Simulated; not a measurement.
**ThS₂, one structure, two calculations**

Cell: a COD entry (perhaps calculated rather than measured) whose atoms were relaxed with PBE, the cell held.

Space group Pnma (No. 62); a = 7.2670, b = 4.2730, c = 8.6150 Å.

| site | Wyckoff | site symmetry | x | y | z |
| --- | --- | --- | --- | --- | --- |
| Th | 4c | .m. | 0.2497 | 0.2500 | 0.1188 |
| S5 | 4c | .m. | 0.8606 | 0.2500 | 0.0698 |
| S9 | 4c | .m. | 0.9710 | 0.2500 | 0.6656 |

One atom of each set is listed.

First run. Level of theory: DFT, PBE, plane waves and PAW, scalar-relativistic, 420 eV cutoff, Γ-centred 4×7×4 k-points, Fermi–Dirac smearing 0.02 eV.

```tsv
site	V_zz (10²¹ V/m²)	η
Th	-18.88	0.52
S5	2.20	0.32
S9	-2.77	0.09
```

Second run. The same atoms and settings, except that the cutoff is 350 eV.

**Question.** What does the second run give?

**Answer.** 

| site | V_zz | η | change of V_zz |
| --- | --- | --- | --- |
| Th | -18.88 | 0.52 | 0.00 |
| S5 | 2.20 | 0.32 | 0.00 |
| S9 | -2.78 | 0.09 | -0.01 |

No V_zz moves by more than 0.01.

Spin–orbit coupling is left out, which shifts gradients on Th by tens of per cent.

Time and hardware: of two timed runs behind this (inputs of 12 atoms), the shorter needed 57 s of wall time and the longer 1.8 min, on one thread of Intel Xeon Platinum 8259CL (Skylake/Cascade Lake). The hosts were shared, so the times are rough. The program was a development build.
